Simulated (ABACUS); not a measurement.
# TaS2 (R3m) in ABACUS: a series of runs

The runs below take TaS2 through equation of state, with PBE.

All numbers are computed with ABACUS 3.10.1; they aren't measurements. Logs are shortened: lines on timing, memory, paths and dates and some standing lists are left out, and cuts for length are marked.

### Step 1. The structure

Symmetry: R3m, No. 160, trigonal system. Conventional cell: a = 3.338 Å, b = 3.338 Å, c = 18.985 Å, α = 90.00°, β = 90.00°, γ = 120.00°. Ta (site symmetry 3m) has 6 S at 2.47 Å as nearest neighbours. S (site symmetry 3m) is surrounded by 3 Ta at 2.47 Å. S (site symmetry 3m) has 3 Ta at 2.47 Å as nearest neighbours.

Measurements of this composition are mostly on another form, of space group No. 194.

### Step 2. Equation of state, PBE, 19.13 Å³/atom (volume scaled by 0.94)

File INPUT:

```
INPUT_PARAMETERS
suffix              TaS2
calculation         scf
basis_type          lcao
pseudo_dir          ./
orbital_dir         ./
symmetry            1
dft_functional      pbe
ecutwfc             100
pseudo_rcut         10
nspin               1
nbands              17
ks_solver           genelpa
smearing_method     fd
smearing_sigma      0.00367493
scf_thr             1e-07
scf_nmax            100
mixing_type         broyden
mixing_beta         0.7
cal_force           1
cal_stress          1
out_mul             1
```

File STRU:

```
ATOMIC_SPECIES
Ta 180.9479 Ta.upf
S 32.0600 S.upf

NUMERICAL_ORBITAL
Ta_confined-atom_7au_2s1p1d.orb
S_confined-atom_7au_1s1p.orb

LATTICE_CONSTANT
1.8897261246

LATTICE_VECTORS
1.6347460483 0.9438210711 6.1992260361
-1.6347460483 0.9438210711 6.1992260361
0.0000000000 -1.8876421421 6.1992260361

ATOMIC_POSITIONS
Direct

Ta
0.0
1
0.1667489900 0.1667489900 0.1667489900 1 1 1

S
0.0
2
0.4184459300 0.4184459300 0.4184459300 1 1 1
0.5818050800 0.5818050800 0.5818050800 1 1 1
```

File KPT:

```
K_POINTS
0
Gamma
9 9 9 0 0 0
```

Potentials or basis: PseudoDojo NC SR 0.4.1 PBE standard, SZ LCAO (the cutoffs set its grid).

Launch:

```
> OMP_NUM_THREADS=1 mpirun -np 4 abacus > log
```

running log:

```text
ABACUS v3.10.1

               Atomic-orbital Based Ab-initio Computation at UStc

 ------------------------------------------------------------------------------------

 READING GENERAL INFORMATION
                           global_out_dir = OUT.TaS2/
                           global_in_card = INPUT
                               pseudo_dir = ./
                              orbital_dir = ./
                                    DSIZE = 4
                                    GSIZE = 1

 READING UNITCELL INFORMATION
                                    ntype = 2
                  lattice constant (Bohr) = 1.88973
              lattice constant (Angstrom) = 1

 READING ATOM TYPE 1
                               atom label = Ta
                      L=0, number of zeta = 2
                      L=1, number of zeta = 1
                      L=2, number of zeta = 1
             number of atom for this type = 1

 READING ATOM TYPE 2
                               atom label = S
                      L=0, number of zeta = 1
                      L=1, number of zeta = 1
             number of atom for this type = 2

                        TOTAL ATOM NUMBER = 3
DIRECT COORDINATES
    atom                   x                   y                   z     mag                  vx                  vy                  vz
taud_Ta1            0.1667489900        0.1667489900        0.1667489900  0.0000        0.0000000000        0.0000000000        0.0000000000
taud_S1            0.4184459300        0.4184459300        0.4184459300  0.0000        0.0000000000        0.0000000000        0.0000000000
taud_S2            0.5818050800        0.5818050800        0.5818050800  0.0000        0.0000000000        0.0000000000        0.0000000000

                          Volume (Bohr^3) = 387.28
                             Volume (A^3) = 57.3889

 Lattice vectors: (Cartesian coordinate: in unit of a_0)
             +1.63475           +0.943821            +6.19923
             -1.63475           +0.943821            +6.19923
                   +0            -1.88764            +6.19923
 Reciprocal vectors: (Cartesian coordinate: in unit of 2 pi/a_0)
            +0.305858           +0.176587          +0.0537702
            -0.305858           +0.176587          +0.0537702
                   +0           -0.353174          +0.0537702
 The esolver type has been set to : ksdft_lcao

                PAO radial cut off (Bohr) = 10

 Read in pseudopotential file is Ta.upf
                     pseudopotential type = NC
          exchange-correlation functional = PBE
                 nonlocal core correction = 1
                        valence electrons = 13
                                     lmax = 3
                           number of zeta = 4
                     number of projectors = 8
                           L of projector = 0
                           L of projector = 0
                           L of projector = 1
                           L of projector = 1
                           L of projector = 2
                           L of projector = 2
                           L of projector = 3
                           L of projector = 3
                PAO radial cut off (Bohr) = 10

 Read in pseudopotential file is S.upf
                     pseudopotential type = NC
          exchange-correlation functional = PBE
                 nonlocal core correction = 1
                        valence electrons = 6
                                     lmax = 2
                           number of zeta = 2
                     number of projectors = 6
                           L of projector = 0
                           L of projector = 0
                           L of projector = 1
                           L of projector = 1
                           L of projector = 2
                           L of projector = 2
     initial pseudo atomic orbital number = 18

 SETUP THE ELECTRONS NUMBER
            electron number of element Ta = 13
      total electron number of element Ta = 13
             electron number of element S = 6
       total electron number of element S = 12
            AUTOSET number of electrons:  = 25
                           occupied bands = 13
                                   NLOCAL = 18
                                   NBANDS = 17
                                   NBANDS = 17
                                   NLOCAL = 18

%%%%%%%%%%%%%%%%%%%%%%%%%%%%%%%%%%%%%%%%%%%%%%%%%%%%%%%%%%%%%%%%%%%%%%%%%%%%%%%%%%%%%%%%%%%%%%%%%%%%%%%%%%
 Warning: the number of valence electrons in pseudopotential > 5 for Ta: [Xe] 4f14 5d3 6s2
[... 85 lines left out ...]
                       right hand lattice = 1
(for reciprocal lattice: )
                             BRAVAIS TYPE = 7
                     BRAVAIS LATTICE NAME = 07. Rhombohedral (Trigonal) cell
                                    ibrav = 7
                       right hand lattice = 1
(for k-lattice: )
[... 18 lines left out ...]

                               nkstot now = 85
[... K-POINTS DIRECT COORDINATES: 85 rows ...]

           k-point number in this process = 85
       minimum distributed K point number = 85
[... stars of the k points ...]

[... K-POINTS CARTESIAN COORDINATES: 85 rows ...]

[... K-POINTS DIRECT COORDINATES: 85 rows ...]

 SETUP PLANE WAVES FOR WAVE FUNCTIONS
     energy cutoff for wavefunc (unit:Ry) = 100
              fft grid for wave functions = [ 80, 80, 80 ]
                    number of plane waves = 8819
                         number of sticks = 711

 PARALLEL PW FOR WAVE FUNCTIONS
     PROC   COLUMNS(POT)             PW
        1            178           2205
        2            178           2205
        3            178           2205
        4            177           2204
 --------------- sum -------------------
        4            711           8819

 SET NONLOCAL PSEUDOPOTENTIAL PROJECTORS
 SET NONLOCAL PSEUDOPOTENTIAL PROJECTORS
 max number of nonlocal projetors among all species is 8

 -------------------------------------------
 SELF-CONSISTENT
 -------------------------------------------

 SETUP SEARCHING RADIUS FOR PROGRAM TO SEARCH ADJACENT ATOMS
                  longest orb rcut (Bohr) = 7
   longest nonlocal projector rcut (Bohr) = 2.3
                     search radius (Bohr) = 18.6
              searching radius is (Bohr)) = 18.6
         searching radius unit is (Bohr)) = 1.89
                         PeriodicBoundary = 1
                        Radius(unit:lat0) = 9.84
                                   glayer = [ 5, 5, 5 ]
                             glayer_minus = [ 4, 4, 4 ]

Find the coordinate range of the input atom(unit:lat0).
                                  min_tau = [ -13.1, -15.1, -71.3 ]
                                  max_tau = [ 13.1, 15.1, 85.2 ]
                                BoxNumber = [ 9, 9, 9 ]

 SETUP EXTENDED REAL SPACE GRID FOR GRID INTEGRATION
                          real space grid = [ 80, 80, 80 ]
                 big cell numbers in grid = [ 20, 20, 20 ]
             meshcell numbers in big cell = [ 4, 4, 4 ]
                        extended fft grid = [ 27, 27, 27 ]
                dimension of extened grid = [ 75, 75, 75 ]
                            UnitCellTotal = 125
              Atom number in sub-FFT-grid = 3
    Local orbitals number in sub-FFT-grid = 18
                                ParaV.nnr = 2587
                                 init_chg = atomic

 LCAO ALGORITHM --------------- ION=   1  ELEC=   1--------------------------------

 Density error is 0.0702989027736
----------------------------------------------------------
     Energy           Rydberg                 eV
----------------------------------------------------------
 E_KohnSham     -174.1939909747      -2370.0308346169
 E_Harris       -177.9672953683      -2421.3692746578
 E_Fermi        0.7533557410         10.2499306982
----------------------------------------------------------
[... 102 lines left out ...]
 Density error is 2.88648933186e-08
----------------------------------------------------------
     Energy           Rydberg                 eV
----------------------------------------------------------
 E_KohnSham     -174.2745150271      -2371.1264205548
 E_KS(sigma->0) -174.2739767689      -2371.1190971762
 E_Harris       -174.2745137030      -2371.1264025393
 E_band         -14.1180699748       -192.0861964197
 E_one_elec     -70.6285550476       -960.9507901539
 E_Hartree      44.7313773629        608.6016115240
 E_xc           -42.6393066699       -580.1375294806
 E_Ewald        -105.7369541561      -1438.6250656872
 E_entropy(-TS) -0.0010765164        -0.0146467572
 E_descf        0.0000000000         0.0000000000
 E_exx          0.0000000000         0.0000000000
 E_Fermi        0.7160746114         9.7426949084
----------------------------------------------------------

 charge density convergence is achieved
 final etot is -2371.1264206 eV
 EFERMI = 9.7426949084 eV

 STATE ENERGY(eV) AND OCCUPATIONS    NSPIN == 1
 1/85 kpoint (Cartesian) = 0.0000 0.0000 0.0000 (1622 pws)
       1       -58.0512     0.00274348
       2       -24.8098     0.00274348
       3       -24.6561     0.00274348
       4       -24.6561     0.00274348
       5       -5.47692     0.00274348
       6       -3.01554     0.00274348
[... 9 lines left out ...]
      16        13.5556    2.08910e-36
[... 82 lines left out ...]
       4       -24.6676      0.0164609
       5       -5.27859      0.0164609
       6       -3.02228      0.0164609
[... 9 lines left out ...]
      16        13.6698    1.27569e-36
      17        13.9361    6.20628e-39

[... levels at 79 further k points ...]

 correction force for each atom along direction 1 is 0.0368400
 correction force for each atom along direction 2 is -0.000330989
 correction force for each atom along direction 3 is -4.86279e-07
------------------------------------------------------------------------------------------
 TOTAL-FORCE (eV/Angstrom)
------------------------------------------------------------------------------------------
                       Ta1         0.0000000000         0.0000000000        -0.0186071382
                        S1         0.0000000000         0.0000000000        -2.9731629513
                        S2         0.0000000000         0.0000000000         2.9917700895
------------------------------------------------------------------------------------------

----------------------------------------------------------------
 TOTAL-STRESS (KBAR)
----------------------------------------------------------------
       206.2157201417         0.0000000000        -0.0000000000
        -0.0000000000       206.2157201313        -0.0000000011
         0.0000000000        -0.0000000011       247.1467958432
----------------------------------------------------------------
 TOTAL-PRESSURE: 219.859412 KBAR

 --------------------------------------------
 !FINAL_ETOT_IS -2371.1264205548359314 eV
 --------------------------------------------
```

Run time: 7.7 s. Hardware: 4 MPI ranks of Intel Xeon at 2.80GHz (Skylake/Cascade Lake), shared host; peak memory 0.48 GiB.

The run converged, but some of its settings lie outside the range that counts as converged, so its numbers aren't taken as properties of the crystal.

Results:

- Free energy: -2371.1264 eV
- Pressure: 22.0 GPa
- Largest force: 2.992 eV/Å
- Band gap on the k mesh: none (metal or under the smearing width)
- Mulliken charges: Ta +0.46; S -0.23 e

Caveat: the atomic orbitals were generated for these runs and aren't a published set; Mulliken charges move with the basis; the basis of atomic orbitals isn't converged, which shifts pressures, moduli and gaps; forces of over 1 eV/Å show positions far from the minimum, so gaps and moduli don't describe the material at rest.

(Part 1 of 2 ends here.)
